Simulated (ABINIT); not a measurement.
The system is ScCu.

```
Cu Sc
1.0
     3.25600    0.00000    0.00000
     0.00000    3.25600    0.00000
     0.00000    0.00000    3.25600
Cu Sc
1 1
Direct
  0.00000 0.00000 0.00000
  0.50000 0.50000 0.50000
```

```yaml
Program: ABINIT 10.8.3 (patched build)
Task: relaxation of cell and atoms
Functional: PBEsol
Potentials_or_basis: unnamed-code PAW PBE default generated set, frozen core
Cutoff: 419 eV
k_mesh: 6 × 6 × 6
Occupations: fermi-dirac, width 0.05 eV
Spin: no spin polarisation
```

At the start: pressure -3.7 GPa; volume 17.26 Å³/atom.

Q: Where does the relaxation end?

A: Over 5 steps the energy falls by 8.5 meV/atom and the volume is 16.56 Å³/atom (-4.1 %); space group Pm-3m (No. 221, to 0.05 Å).

Step by step:
```tsv
step	energy change (eV)	largest force (eV/Å)	pressure (GPa)	volume (Å³)
1	0.0000	0.0000	-3.73	34.52
2	-0.0080	0.0000	-2.77	34.13
3	-0.0169	0.0000	0.17	33.06
4	-0.0169	0.0000	-0.01	33.12
5	-0.0169	0.0000	0.00	33.11
```

Final structure:
```xyz
2
Lattice="3.2112 0.0000 0.0000 0.0000 3.2112 0.0000 0.0000 0.0000 3.2112" Properties=species:S:1:pos:R:3 pbc="T T T"
Cu    0.0000    0.0000    0.0000
Sc    1.6056    1.6056    1.6056
```

Caveat: the PAW data sets were made with another functional, which shifts forces and pressure a little; the atomic spheres overlap.

The PBEsol cell relaxation behind this (2 atoms in its input) took 2.9 min on one thread of Intel Xeon 6975P-C (Granite Rapids). The command was `abinit run.abi > log 2>&1`. The host was shared, so the time is rough.
